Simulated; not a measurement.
# SrHg: a stretch of c alone

An exercise on one series of results from a longer session: the logs are not shown, and one member is left open.

Program: an electronic-structure code. Level of theory: DFT PBE, scalar-relativistic, plane waves, PAW. These are calculated values, not measurements.

2 further runs of the same task are left out: 2 set aside as unsound or not needed.

## The structure to begin with

It takes space group Pm-3m (No. 221, cubic). Conventional cell: a = 4.016 Å, b = 4.016 Å, c = 4.016 Å, α = 90.00°, β = 90.00°, γ = 90.00°. Sr (site symmetry m-3m) is surrounded by 8 Hg at 3.48 Å. Hg (site symmetry m-3m) has 8 Sr at 3.48 Å as nearest neighbours.

Structure file:

```cif
data_structure
_symmetry_space_group_name_H-M 'P 1'
_symmetry_Int_Tables_number 1
_cell_length_a 4.0161
_cell_length_b 4.0161
_cell_length_c 4.0161
_cell_angle_alpha 90.000
_cell_angle_beta 90.000
_cell_angle_gamma 90.000
_cell_volume 64.78
loop_
_atom_site_label
_atom_site_type_symbol
_atom_site_fract_x
_atom_site_fract_y
_atom_site_fract_z
_atom_site_occupancy
Sr1 Sr 0.50000 0.50000 0.50000 1
Hg1 Hg 0.00000 0.00000 0.00000 1
```

It goes back to an entry of the Materials Project, which need not be the stable form.

This cell was relaxed beforehand with the same method: volume 32.39 Å³/atom, gap on the mesh none (metal).

The unstrained cell comes from an earlier run at this level (2 atoms, E(σ→0) -17358.7644 eV, gap none (metal)).

The first run:

Input file input.yaml:

```yaml
crystal:
  lattice:
    - [4.0161383973, 0.0, 0.0]
    - [0.0, 4.0161383973, 0.0]
    - [0.0, 0.0, 3.9558963214]
  atoms:
    - { symbol: Sr, position: [0.5, 0.5, 0.5] }
    - { symbol: Hg, position: [0.0, 0.0, 0.0] }
basis:
  ecutwfc: 420
kpoints:
  mp_grid: { grid: [10, 10, 10] }
hamiltonian:
  xc: pbe
scf:
  occupations: { method: gaussian, width: 0.1 }
output:
  forces: true
  stress: true
  eigenvalues: true
```

The run is started by

```console
> dft run input.yaml --threads 1 --pin off --max-ram 1331MiB --backend cpu --events-out ev --progress --plain --runs-dir out
```

Steps of the session up to this table: Strain -1.5 %; At +1.5 %; The cell strained by -3.0 %; The cell strained by +3.0 %; The cell strained by -4.5 %; At +4.5 %.

One table of the session follows, with a row left open; its other results are not shown here.

It belongs to the step «Energy and stress against strain (a metal throughout)». Lengths are those of the vectors of the cell that was run; stresses in GPa:

```
strain (%)  ΔE (meV/atom)  c (Å)
      -4.5           11.5  3.835
      -3.0            5.1  3.896
      -1.5            1.3  3.956
      +0.0            0.0  4.016
      +1.5              ?      ?
      +3.0            4.8  4.137
      +4.5           10.4  4.197
```

Q: Estimate the row for strain (%) = +1.5 from the others.

Worked estimate for «ΔE (meV/atom)». A straight line through the neighbours (0.0, 0.0) and (3.0, 4.8) gives 0.0 + (4.8 − 0.0) × (1.5 − 0.0) / (3.0 − 0.0) = 2.4; a parabola fitted to 4 rows on both sides gives 1.2.

**Answer.** ΔE (meV/atom): 1.2; c (Å): 4.076. In «ΔE (meV/atom)» the line misses by +1.2 and the parabola by 0.0.

ΔE is over the unstrained cell. Stress in GPa, positive in compression, on the Cartesian axes of the input. 

Wall time of the runs with 2 atoms in the input: PBE single point (7 runs), 2.8 to 3.1 s each; PBE cell relaxation, 19 s. They ran on one thread (processor not recorded). This isn't a like-for-like benchmark. The program was a development build.
